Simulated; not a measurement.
**A run on Ti2O that went wrong**

The input below was meant for crystalline Ti2O, with r2SCAN, plane waves and PAW.

```yaml
crystal:
  lattice:
    - [2.9193980238, 0.0, 0.0]
    - [-1.4596990119, 2.5282728524, 0.0]
    - [0.0, 0.0, 4.713]
  atoms:
    - { symbol: Ti, position: [1.4597, 0.8428, 1.3137] }
    - { symbol: Ti, position: [0.0, 1.6855, 3.3993] }
    - { symbol: O, position: [0.0, 0.0, 0.0] }
basis:
  ecutwfc: 500
kpoints:
  mp_grid: { grid: [12, 12, 4] }
hamiltonian:
  xc: r2scan
scf:
  occupations: { method: gaussian, width: 0.1 }
  max_iter: 97
output:
  forces: true
  stress: true
  eigenvalues: true
```

Command:

```bash
dft run input.yaml --threads 1 --pin off --max-ram 2560MiB --backend cpu --events-out ev --progress --plain --runs-dir out
```

Output, shortened (HF is the Harris–Foulkes energy, dr2 the density residual in eV):

```text
Crystal: 3 atoms, lattice volume = 34.787 Å³
Basis set: ecut = 500 eV, 881 PW (Γ), exchange–correlation on 96×96×144 points (64 copies of the dense FFT grid, shifted against one another)
Bands: 19, of which v1, the nominal top of the filled ones, is band 15 counted from 1 (14 counted from 0)
Symmetry: 1 space group operations
Space group: P1 (ITA 1), of the structure as read, at distance tolerance 3.3e-5 Å
k-points: 292 of 576 (time reversal used)
PAW frozen core: Ti, regenerated for the run's functional (the file was generated under x = pbe(κ = 0.804, μ = 0.2195), c = pbe(β = 0.0667))
PAW frozen core: O, regenerated for the run's functional (the file was generated under x = pbe(κ = 0.804, μ = 0.2195), c = pbe(β = 0.0667))
Initial density: superposition of atomic densities, corrected by the library's trained network
SCF iter   1: HF=-9747.900819 eV  Δρ=5.66e0  dr2=5.03e3  dr2_τ=2.33e2
SCF iter   2: HF=-6010.592062 eV  Δρ=2.22e0  dr2=7.23e2  dr2_τ=4.25e3
SCF iter   3: HF=-5598.437017 eV  Δρ=7.29e-1  dr2=2.62e2  dr2_τ=1.32e4
SCF iter   4: HF=-5548.196498 eV  Δρ=2.73e-1  dr2=1.92e1  dr2_τ=8.57e1
   ...
SCF iter  11: HF=-5544.101818 eV  Δρ=7.23e-5  dr2=1.17e-6  dr2_τ=1.22e-7
SCF iter  12: HF=-5544.101819 eV  Δρ=1.93e-5  dr2=1.05e-7  dr2_τ=6.34e-9
SCF iter  13: F=-5544.101820 eV  HF=-5544.101820 eV  Δρ=5.26e-6  dr2=7.51e-9  dr2_τ=9.86e-10
SCF 1 converged in 13 iterations: F = -5544.101820 eV  dr2 = 7.51e-9
SCF converged after 13 iterations
Free energy (F): -5544.101820 eV
E sigma→0 (E₀):  -5544.097824 eV
Entropy (-TS):   -0.007991 eV (-2.664 meV/atom)
Fermi energy:    12.997189 eV
--- Forces (eV/Å), atoms counted from 1 ---
  atom   1  Ti   139.27304775    53.26492794   -58.82714702
  atom   2  Ti  -141.03028064   -53.25383437    57.47777744
  atom   3  O      1.75719318    -0.01112161     1.34889076
--- Stress (GPa, compression-positive) ---
      856.143148     269.790696    -272.789699
      269.790704     140.809910    -100.642155
     -272.789707    -100.642155      81.235647
  P = ⅓ Tr σ = 359.3962 GPa (3593.962 kbar)
```

Problem. What is the cause?
A. A relaxation cut at too few steps
B. No spin polarisation on a magnet
C. Cartesian positions typed as fractional ones
D. An SCF threshold too tight for the iterations allowed
E. A smearing that washes the moments out

Solution. C. The positions, taken modulo the cell, no longer form the crystal. The cure is fractional positions.

Fix (which also takes the mesh and iteration limit of the reference run):

```diff
 crystal:
   atoms:
-    - { symbol: Ti, position: [1.4597, 0.8428, 1.3137] }
-    - { symbol: Ti, position: [0.0, 1.6855, 3.3993] }
+    - { symbol: Ti, position: [0.6666666667, 0.3333333333, 0.27874] }
+    - { symbol: Ti, position: [0.3333333333, 0.6666666667, 0.72126] }
 kpoints:
-  mp_grid: { grid: [12, 12, 4] }
+  mp_grid: { grid: [18, 18, 10] }
 scf:
-  max_iter: 97
```

The mended run converges, with a pressure of 9.02 GPa, a largest force of 1.049 eV/Å, no gap. The faulty run's energy lay 12.17 eV per atom higher.

The mended run took 14 s on 1 thread of Intel(R) Xeon(R) 6975P-C (Granite Rapids), on a shared host, peak memory 0.6 GiB.